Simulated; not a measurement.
YbSn3:

```xyz
4
Lattice="4.8610 0.0000 0.0000 0.0000 4.8610 0.0000 0.0000 0.0000 4.8610" Properties=species:S:1:pos:R:3 pbc="T T T"
Yb    0.0000    0.0000    0.0000
Sn    2.4305    2.4305    0.0000
Sn    2.4305    0.0000    2.4305
Sn    0.0000    2.4305    2.4305
```

Base run:

```yaml
Program: an electronic-structure code
Functional: PBEsol
Potentials_or_basis: all-electron LAPW, scalar-relativistic
Cutoff: 177 eV
Density_cutoff: 707 eV
Basis_error_allowed: 0.002 eV/atom
k_mesh: 6 × 6 × 6
Occupations: fermi-dirac, width 0.05 eV
Spin: collinear spin, ferromagnetic start
Starting_moments: "[1.0, 0.0, 0.0, 0.0] μB"
```

Its results: pressure -5.8 GPa; net moment 0.00 μB per cell.

The run is repeated on the same cell with these changes: functional from PBEsol to LDA. What comes out?

Pressure -7.3 GPa; net moment 0.00 μB per cell.

LDA binds more tightly than PBEsol, so the same cell stands under less pressure.

Caveats: an open f shell can end in a state above the lowest.

Not every run made on this cell is shown here.

Wall times with 4 atoms in the input: LDA band structure, 61 s; PBEsol band structure, 62 s. They ran on 4 threads of Arm Neoverse V1. The times give a sense of scale, and aren't a controlled comparison. The hosts were shared, so the times are rough. The program was a development build.
